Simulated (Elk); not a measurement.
# BeS (F-43m) in Elk: a series of runs

The runs below take BeS through equation of state, with LDA.

Everything below comes from runs of Elk 11.2.3 (patched build). Logs are shortened: lines on timing, memory, paths and dates and some standing lists are left out, and cuts for length are marked.

**1. The structure**

Symmetry: F-43m, No. 216, cubic system. Conventional cell: a = 4.850 Å, b = 4.850 Å, c = 4.850 Å, α = 90.00°, β = 90.00°, γ = 90.00°. S (site symmetry -43m) has 4 Be at 2.10 Å as nearest neighbours. Be (site symmetry -43m) has 4 S at 2.10 Å as nearest neighbours.

**2. Equation of state, LDA, 13.40 Å³/atom (volume scaled by 0.94)**

The input, elk.in:

```
tasks
  0

xctype
  3

rgkmax
  10.0

gmaxvr
  20.0

lmaxapw
  10

lmaxo
  8

nrmtscf
  1.5

nxlo
  2

lorbcnd
  .true.

nempty
  8

epspot
  1e-06

epsengy
  1e-05

maxscl
  120

stype
  3

swidth
  0.001837466

tforce
  .true.

sppath
  './'

avec
  0.00000000000 4.48903744276 4.48903744276
  4.48903744276 0.00000000000 4.48903744276
  4.48903744276 4.48903744276 0.00000000000

atoms
  2
  'S.in'
  1
  0.7500000000 0.7500000000 0.7500000000   0.000 0.000 0.000
  'Be.in'
  1
  0.0000000000 0.0000000000 0.0000000000   0.000 0.000 0.000

ngridk
  9 9 9
```

The input, S.in:

```
 'S'                                        : spsymb
 'sulphur'                                  : spname
  -16.0000                                  : spzn
   58450.91931                              : spmass
  0.500000E-06    2.0400    35.5775    400    : rminsp, rmt, rmaxsp, nrmt
   7                                        : nstsp
   1   0   1   2.00000  T                   : nsp, lsp, ksp, occsp, spcore
   2   0   1   2.00000  T
   2   1   1   2.00000  T
   2   1   2   4.00000  T
   3   0   1   2.00000  F
   3   1   1   2.00000  F
   3   1   2   2.00000  F
   1                                        : apword
    0.1500   0  F                           : apwe0, apwdm, apwve
   0                                        : nlx
  4    : nlorb
   0   2                                    : lorbl, lorbord
    0.1500   0  F                           : lorbe0, lorbdm, lorbve
    0.1500   1  F
   1   2                                    : lorbl, lorbord
    0.1500   0  F                           : lorbe0, lorbdm, lorbve
    0.1500   1  F
   0   2                                    : lorbl, lorbord
    0.1500   0  F                           : lorbe0, lorbdm, lorbve
   -0.6346   0  T
   2   2
    0.3000   0  F
    0.3000   1  F
```

The input, Be.in:

```
 'Be'                                       : spsymb
 'beryllium'                                : spname
  -4.00000                                  : spzn
   16428.20280                              : spmass
  0.100000E-05    1.6600    40.4673    300    : rminsp, rmt, rmaxsp, nrmt
   2                                        : nstsp
   1   0   1   2.00000  T                   : nsp, lsp, ksp, occsp, spcore
   2   0   1   2.00000  F
   1                                        : apword
    0.1500   0  F                           : apwe0, apwdm, apwve
   0                                        : nlx
   2                                        : nlorb
   0   2                                    : lorbl, lorbord
    0.1500   0  F                           : lorbe0, lorbdm, lorbve
    0.1500   1  F
   1   2                                    : lorbl, lorbord
    0.1500   0  F                           : lorbe0, lorbdm, lorbve
    0.1500   1  F
```

Potentials or basis: APW+lo converged.

Run with:

```bash
$ OMP_NUM_THREADS=2 elk
```

INFO.OUT:

```text
┌─────────────────────────┐
│ Elk code version 11.2.3 │
└─────────────────────────┘

All units are atomic (Hartree, Bohr, etc.)

┌─────────────────────────────────────────────────┐
│ Ground-state run starting from atomic densities │
└─────────────────────────────────────────────────┘

Lattice vectors :
   0.000000000       4.489037443       4.489037443
   4.489037443       0.000000000       4.489037443
   4.489037443       4.489037443       0.000000000

Reciprocal lattice vectors :
 -0.6998365894      0.6998365894      0.6998365894
  0.6998365894     -0.6998365894      0.6998365894
  0.6998365894      0.6998365894     -0.6998365894

Unit cell volume      :    180.9212915
Brillouin zone volume :    1.371039370

Muffin-tin inner radius fraction :   0.1000000000E-01

Nuclei treated as point charges

Species : 1 (S)
 parameters loaded from : S.in
 name : sulphur
 nuclear charge    :   -16.00000000
 electronic charge :    16.00000000
 atomic mass :    58450.91931
 muffin-tin radius :    2.040000000
 number of radial points in muffin-tin :    597
 inner part over the whole radius :   0.9905094891E-02
 number on inner part of muffin-tin    :    421
 approximate nuclear radius :   0.6195814986E-04
 number of mesh points to nuclear radius :    200
 atomic positions (lattice), magnetic fields (Cartesian) :
  1 :   0.00000000  0.00000000  0.00000000    0.00000000  0.00000000  0.00000000

Species : 2 (Be)
 parameters loaded from : Be.in
 name : beryllium
 nuclear charge    :   -4.000000000
 electronic charge :    4.000000000
 atomic mass :    16428.20280
 muffin-tin radius :    1.660000000
 number of radial points in muffin-tin :    449
 inner part over the whole radius :   0.9703099243E-02
 number on inner part of muffin-tin    :    308
 approximate nuclear radius :   0.4290726161E-04
 number of mesh points to nuclear radius :    128
 atomic positions (lattice), magnetic fields (Cartesian) :
  1 :   0.25000000  0.25000000  0.25000000    0.00000000  0.00000000  0.00000000

Total number of atoms per unit cell :    2
Total muffin-tin volume :    54.72218768
 ratio of muffin-tin to unit cell volume :   0.3024640563

Spin treatment :
 spin-unpolarised

Number of Bravais lattice symmetries :   48
Number of crystal symmetries         :   24
Crystal has no inversion symmetry
Complex Hermitian eigensolver will be used

k-point grid :      9     9     9
k-point offset :    0.000000000       0.000000000       0.000000000
k-point set is reduced with full crystal symmetry group
Total number of k-points :       55

Muffin-tin radius times maximum |G+k| :    10.00000000
 using average radius
Maximum |G+k| for APW functions       :    5.405405405
Maximum (1/2)|G+k|²                   :    14.60920380
Maximum |G| for potential and density :    20.00000000
Constant for pseudocharge density :   10
 order of it for each species :   17  17
 order of it for pair densities of each species (exact exchange by exxq0 0: 19) :   17  16
Radial integration step length :    1

G-vector grid sizes :     42    42    42
Number of G-vectors :    24357

Maximum angular momentum used for
 APW functions            :   10
 outer part of muffin-tin :    8
 inner part of muffin-tin :    2

Total nuclear charge    :   -20.00000000
Total core charge       :    12.00000000
Total valence charge    :    8.000000000
Total excess charge     :    0.000000000
Total electronic charge :    20.00000000

Effective Wigner radius, rₛ :    1.292578788

Number of empty states         :     16
Total number of valence states :     21
Total number of core states    :     12

Conduction state local-orbitals added automatically
Third-order local-orbitals added for an l without core states : F
Total number of local-orbitals :    204

Exchange-correlation functional :      3     0     0
 Perdew-Wang/Ceperley-Alder, Phys. Rev. B 45, 13244 (1992)
 gradient requirement :    0
 local density approximation (LDA)

Smearing type :    3
[... 16 lines left out ...]

Energies :
 Fermi                       :     0.10912322492810
 sum of occupied eigenvalues :     -230.72013708743
 electron kinetic            :      414.09340204632
 core electron kinetic       :      398.85247731439
 Coulomb                     :     -799.82047336765
 Coulomb potential           :     -606.33443394444
 nuclear-nuclear             :     -75.168134901829
 electron-nuclear            :     -844.16765900175
 Madelung                    :     -496.65325639543
 xc potential                :     -38.479105189316
 exchange                    :     -25.740682500144
 correlation                 :     -1.4980622153780
 electron entropic           :    -0.37058636042855E-11
 total energy                :     -412.96581603686

Density of states at Fermi energy :   0.5440884124E-07
 (states/Hartree/unit cell)

Estimated indirect band gap :   0.1218467916
 from k-point 1 to k-point 31
Estimated direct band gap   :   0.2083530477
 at k-point 1

Charges :
 core                        :    12.00000000
 valence                     :    8.000000000
 interstitial                :    3.014774447
 muffin-tins (core leakage)
  species : 1 (S)
   atom 1                    :    14.26998278     (  0.2116176088E-03)
  species : 2 (Be)
   atom 1                    :    2.715242770     (  0.2638518957E-02)
 total in muffin-tins        :    16.98522555
 total calculated charge     :    19.99717301
 total charge                :    20.00000000
 error                       :   0.2826990113E-02

┌─────────────────┐
│ Loop number : 2 │
└─────────────────┘

Energies :
 Fermi                       :     0.11019795882114
 sum of occupied eigenvalues :     -230.69572424278
 electron kinetic            :      413.62447624793
 core electron kinetic       :      398.51984942304
 Coulomb                     :     -799.81410762078
 Coulomb potential           :     -606.33667171489
 nuclear-nuclear             :     -75.168134901829
 electron-nuclear            :     -844.15330012516
 Madelung                    :     -496.64577176333
 xc potential                :     -37.983528775821
 exchange                    :     -25.740037952023
 correlation                 :     -1.4980350810672
 electron entropic           :    -0.37056658220939E-11
 total energy                :     -413.42770440593

Density of states at Fermi energy :   0.5440901156E-07
 (states/Hartree/unit cell)

Estimated indirect band gap :   0.1216203293
 from k-point 1 to k-point 31
Estimated direct band gap   :   0.2082336487
 at k-point 1

Charges :
 core                        :    12.00000000
 valence                     :    8.000000000
 interstitial                :    3.016029733
 muffin-tins (core leakage)
  species : 1 (S)
   atom 1                    :    14.26881882     (  0.2116538320E-03)
  species : 2 (Be)
   atom 1                    :    2.715151442     (  0.2638185370E-02)
 total in muffin-tins        :    16.98397027
 total calculated charge     :    19.99717325
 total charge                :    20.00000000
 error                       :   0.2826752566E-02

RMS change in Kohn-Sham potential (target) :   0.8053319793E-01 (  0.1000000000E-05)
Absolute change in total energy (target)   :   0.4618883691     (  0.1000000000E-04)

[... 11 loops left out; their totals and residuals stand in TOTENERGY.OUT and RMSDVS.OUT ...]

┌──────────────────┐
│ Loop number : 14 │
└──────────────────┘

Energies :
 Fermi                       :     0.21618551976841
 sum of occupied eigenvalues :     -228.49106434644
 electron kinetic            :      413.99052756114
 core electron kinetic       :      398.86830301882
 Coulomb                     :     -799.48434470126
 Coulomb potential           :     -606.55246713228
 nuclear-nuclear             :     -75.168134901829
 electron-nuclear            :     -843.34369057167
 Madelung                    :     -496.20811113512
 xc potential                :     -35.929124775298
 exchange                    :     -25.701732487139
 correlation                 :     -1.4962605691471
 electron entropic           :    -0.36961778782733E-11
 total energy                :     -412.69181019641

Density of states at Fermi energy :   0.5440874844E-07
 (states/Hartree/unit cell)

Estimated indirect band gap :   0.1051606673
 from k-point 1 to k-point 31
Estimated direct band gap   :   0.2015154483
 at k-point 1

Charges :
 core                        :    12.00000000
 valence                     :    8.000000000
 interstitial                :    3.108091728
 muffin-tins (core leakage)
  species : 1 (S)
   atom 1                    :    14.19644421     (  0.2107943854E-03)
  species : 2 (Be)
   atom 1                    :    2.695464064     (  0.2590720628E-02)
 total in muffin-tins        :    16.89190827
 total calculated charge     :    19.99721702
 total charge                :    20.00000000
 error                       :   0.2782979778E-02

RMS change in Kohn-Sham potential (target) :   0.2208550456E-07 (  0.1000000000E-05)
Absolute change in total energy (target)   :   0.7206285545E-05 (  0.1000000000E-04)

Convergence targets achieved

┌──────────────────┐
│ Loop number : 15 │
└──────────────────┘

Energies :
 Fermi                       :     0.21618551187280
 sum of occupied eigenvalues :     -228.49106442562
 electron kinetic            :      413.99052736138
 core electron kinetic       :      398.86830274717
 Coulomb                     :     -799.48434460406
 Coulomb potential           :     -606.55246687071
 nuclear-nuclear             :     -75.168134901829
 electron-nuclear            :     -843.34369058764
 Madelung                    :     -496.20811116870
 xc potential                :     -35.929124916287
 exchange                    :     -25.701732493017
 correlation                 :     -1.4962605697076
 electron entropic           :    -0.36961778163808E-11
 total energy                :     -412.69181030541

Density of states at Fermi energy :   0.5440874872E-07
 (states/Hartree/unit cell)

Estimated indirect band gap :   0.1051606726
 from k-point 1 to k-point 31
Estimated direct band gap   :   0.2015154502
 at k-point 1

Charges :
 core                        :    12.00000000
 valence                     :    8.000000000
 interstitial                :    3.108091691
 muffin-tins (core leakage)
  species : 1 (S)
   atom 1                    :    14.19644424     (  0.2107943909E-03)
  species : 2 (Be)
   atom 1                    :    2.695464071     (  0.2590720637E-02)
 total in muffin-tins        :    16.89190831
 total calculated charge     :    19.99721702
 total charge                :    20.00000000
 error                       :   0.2782979791E-02

┌──────────────────────────────┐
│ Self-consistent loop stopped │
└──────────────────────────────┘

Warning : core states of species 1 leak from the muffin-tin :   0.2107943909E-03

Warning : core states of species 2 leak from the muffin-tin :   0.2590720637E-02

Wrote STATE.OUT

Forces :
 species :    1 (S)
  atom :    1
   Hellmann-Feynman          :    -0.00000000    0.00000000    0.00000000
   IBS                       :     0.00000000   -0.00000000    0.00000000
   total force               :    -0.00000000   -0.00000000    0.00000000
   total magnitude           :     0.00000000
 species :    2 (Be)
  atom :    1
   Hellmann-Feynman          :     0.00000000   -0.00000000   -0.00000000
   IBS                       :    -0.00000000    0.00000000    0.00000000
   total force               :     0.00000000    0.00000000   -0.00000000
   total magnitude           :     0.00000000
```

Wall time 4.5 min (2 threads of Arm Neoverse N1, shared host); peak memory 0.18 GiB.

Results:

```
Free energy            : -11229.9163 eV
Band gap on the k mesh : 2.86 eV, indirect (least direct gap 5.48 eV)
```

Caveat: an odd mesh through Γ misses points on the zone boundary, where band edges often lie; some core charge leaks from the spheres.

**3. Equation of state, LDA, 13.69 Å³/atom (volume scaled by 0.96)**

elk.in, as its differences from that of step 2:

```diff
@@ -52,5 +52,5 @@
 avec
-  0.00000000000 4.48903744276 4.48903744276
-  4.48903744276 0.00000000000 4.48903744276
-  4.48903744276 4.48903744276 0.00000000000
+  0.00000000000 4.52065142416 4.52065142416
+  4.52065142416 0.00000000000 4.52065142416
+  4.52065142416 4.52065142416 0.00000000000
```

S.in is that of step 2.

Be.in is that of step 2.

Potentials or basis: APW+lo converged.

Run with:

```bash
$ OMP_NUM_THREADS=2 elk
```

It took 4.8 min on 2 threads of Arm Neoverse N1, shared host; peak memory 0.18 GiB.

The run converged. Its results:

```yaml
Free_energy: -11229.9231 eV
Band_gap_on_the_k_mesh: 2.91 eV, indirect (least direct gap 5.50 eV)
```

Caveat: an odd mesh through Γ misses points on the zone boundary, where band edges often lie; some core charge leaks from the spheres.

**4. Equation of state, LDA, 13.98 Å³/atom (volume scaled by 0.98)**

elk.in, as its differences from that of step 3:

```diff
@@ -52,5 +52,5 @@
 avec
-  0.00000000000 4.52065142416 4.52065142416
-  4.52065142416 0.00000000000 4.52065142416
-  4.52065142416 4.52065142416 0.00000000000
+  0.00000000000 4.55182931572 4.55182931572
+  4.55182931572 0.00000000000 4.55182931572
+  4.55182931572 4.55182931572 0.00000000000
```

S.in is that of step 3.

Be.in is that of step 3.

Run with:

```bash
$ OMP_NUM_THREADS=2 elk
```

It took 4.9 min on 2 threads of Arm Neoverse N1, shared host; peak memory 0.18 GiB.

It converged, with:

```
Free energy            : -11229.9222 eV
Band gap on the k mesh : 2.95 eV, indirect (least direct gap 5.51 eV)
```

Caveat: an odd mesh through Γ misses points on the zone boundary, where band edges often lie; some core charge leaks from the spheres.

**5. Equation of state, LDA, 14.26 Å³/atom**

elk.in, as its differences from that of step 4:

```diff
@@ -52,5 +52,5 @@
 avec
-  0.00000000000 4.55182931572 4.55182931572
-  4.55182931572 0.00000000000 4.55182931572
-  4.55182931572 4.55182931572 0.00000000000
+  0.00000000000 4.58258585222 4.58258585222
+  4.58258585222 0.00000000000 4.58258585222
+  4.58258585222 4.58258585222 0.00000000000
```

S.in is that of step 4.

Be.in is that of step 4.

Run with:

```bash
$ OMP_NUM_THREADS=2 elk
```

Run time: 5.2 min. Hardware: 2 threads of Arm Neoverse N1, shared host; peak memory 0.18 GiB.

The run converged. Its results:

* Free energy: -11229.9141 eV
* Band gap on the k mesh: 2.99 eV, indirect (least direct gap 5.52 eV)

Caveat: an odd mesh through Γ misses points on the zone boundary, where band edges often lie; some core charge leaks from the spheres.

**6. Equation of state, LDA, 14.55 Å³/atom (volume scaled by 1.02)**

elk.in, as its differences from that of step 5:

```diff
@@ -52,5 +52,5 @@
 avec
-  0.00000000000 4.58258585222 4.58258585222
-  4.58258585222 0.00000000000 4.58258585222
-  4.58258585222 4.58258585222 0.00000000000
+  0.00000000000 4.61293498738 4.61293498738
+  4.61293498738 0.00000000000 4.61293498738
+  4.61293498738 4.61293498738 0.00000000000
```

S.in is that of step 5.

Be.in is that of step 5.

Potentials or basis: APW+lo converged.

Run with:

```bash
$ OMP_NUM_THREADS=2 elk
```

Run time: 5.5 min. Hardware: 2 threads of Arm Neoverse N1, shared host; peak memory 0.18 GiB.

The run converged. Its results:

```
Free energy            : -11229.8997 eV
Band gap on the k mesh : 3.03 eV, indirect (least direct gap 5.49 eV)
```

Caveat: an odd mesh through Γ misses points on the zone boundary, where band edges often lie; some core charge leaks from the spheres.

**7. Equation of state, LDA, 14.83 Å³/atom (volume scaled by 1.04)**

elk.in, as its differences from that of step 6:

```diff
@@ -52,5 +52,5 @@
 avec
-  0.00000000000 4.61293498738 4.61293498738
-  4.61293498738 0.00000000000 4.61293498738
-  4.61293498738 4.61293498738 0.00000000000
+  0.00000000000 4.64288995006 4.64288995006
+  4.64288995006 0.00000000000 4.64288995006
+  4.64288995006 4.64288995006 0.00000000000
```

S.in is that of step 6.

Be.in is that of step 6.

Run with:

```bash
$ OMP_NUM_THREADS=2 elk
```

Run time: 5.4 min. Hardware: 2 threads of Arm Neoverse N1, shared host; peak memory 0.18 GiB.

Results (log left out):

| Quantity | Value |
| --- | --- |
| Free energy | -11229.8795 eV |
| Band gap on the k mesh | 3.07 eV, indirect (least direct gap 5.33 eV) |

Caveat: an odd mesh through Γ misses points on the zone boundary, where band edges often lie; some core charge leaks from the spheres.

**8. Equation of state, LDA, 15.12 Å³/atom (volume scaled by 1.06)**

elk.in, as its differences from that of step 7:

```diff
@@ -52,5 +52,5 @@
 avec
-  0.00000000000 4.64288995006 4.64288995006
-  4.64288995006 0.00000000000 4.64288995006
-  4.64288995006 4.64288995006 0.00000000000
+  0.00000000000 4.67246329482 4.67246329482
+  4.67246329482 0.00000000000 4.67246329482
+  4.67246329482 4.67246329482 0.00000000000
```

S.in is that of step 7.

Be.in is that of step 7.

Run with:

```bash
$ OMP_NUM_THREADS=2 elk
```

Wall time 6 min (2 threads of Arm Neoverse N1, shared host); peak memory 0.18 GiB.

The run converged. Its results:

* Free energy: -11229.8540 eV
* Band gap on the k mesh: 3.10 eV, indirect (least direct gap 5.18 eV)

Caveat: an odd mesh through Γ misses points on the zone boundary, where band edges often lie; some core charge leaks from the spheres.

**9. Equation of state, LDA**

Potentials or basis: APW+lo converged.

This step only gathers the single runs of the series.

What came out:

- Equilibrium volume: 13.80 Å³/atom
- Bulk modulus: 102 GPa
- Pressure derivative of the bulk modulus: 3.8

Energy against volume, from the lowest point:
| volume (Å³/atom) | energy (meV/atom) |
| --- | --- |
| 13.405 | 3.43 |
| 13.690 | 0.00 |
| 13.975 | 0.48 |
| 14.261 | 4.48 |
| 14.546 | 11.70 |
| 14.831 | 21.81 |
| 15.116 | 34.55 |
